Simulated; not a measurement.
## Zr on a Si site in SiC, calculated

All numbers are calculated (PBE, no spin polarisation, no spin-orbit coupling; PAW set soft_2, 420 eV, k-mesh 2×2×2 shifted by half a step), not measured.

The relaxed host crystal (Kohn–Sham gap 1.37 eV):

```yaml
crystal:
  lattice:
    - [0.00000, 2.18986, 2.18986]
    - [2.18986, 0.00000, 2.18986]
    - [2.18986, 2.18986, 0.00000]
  atoms:
    - { symbol: Si, position: [0.25000, 0.25000, 0.25000] }
    - { symbol: C, position: [0.00000, 0.00000, 0.00000] }
```

Supercell of 32 atoms, rows of the matrix [[1,1,-3],[1,1,1],[1,-3,1]] times the cell vectors; Zr on a Si site at (0.250, 0.250, 0.250) in fractions of the cell above. Atoms are relaxed at the host's cell.

**Question.** How does the lattice relax around the defect, and where do the electrons go?

**Answer.** Distances from the Zr atom (Å), by shell of the perfect crystal:

```csv
shell,perfect crystal,"relaxed, charge 0"
4 C,1.90,2.11
```

```json
{"charge": "0", "gap of the cell on the mesh (eV)": "2.38", "carriers": "none in the bands"}
```

On this mesh the host's own supercell has a gap of 2.69 eV.

Formation energy of the neutral defect: 2.16 eV, taking atoms from and to the elements' standard states (no corrections for gases), so it belongs to those chemical potentials alone.

Caveats: semilocal functionals make gaps too small, which shifts levels too; small supercell, so energies and levels can be off by tenths of an eV; the atoms kept the symmetry of the start, so a distorted state could lie lower.

Zirconium pushes its four carbon neighbours outward, from 1.90 to 2.11 Å, because it is much larger than the silicon it replaces. The relaxed distance is still short for a Zr–C bond, so the stiff carbide lattice probably keeps the site under compression, and this misfit should account for part of the formation energy.

Electronically the substitution is isovalent: zirconium supplies four valence electrons, as silicon does, which fill the bonds to carbon and leave the 4d shell formally empty. This fits the absence of carriers. The gap on the mesh narrows from 2.69 to 2.38 eV, perhaps through empty Zr d states mixing into the conduction band, though local strain could also contribute. Both values exceed the host's 1.37 eV because the mesh misses the band extrema, so the narrowing alone doesn't establish a level inside the true gap.

Since zirconium forms a very stable carbide, equilibrium with ZrC would make incorporation costlier than the elemental reference suggests.

Timing: 4 of the runs behind this (inputs of 2 to 32 atoms) took 1 to 9.5 s of wall time each, on 8 threads of Arm Neoverse V1. For example: PBE cell relaxation (2 atoms), 1.6 s; PBE single point (32 atoms), 1.8 s; PBE relaxation (32 atoms), 9.5 s. Launch command: `dft run input.yaml --threads 8 --pin off --max-ram 16384MiB --backend cpu --events-out ev --progress --plain --runs-dir out`. The times give a sense of scale, and aren't a controlled comparison. The machines were shared with other jobs. The program was a development build.
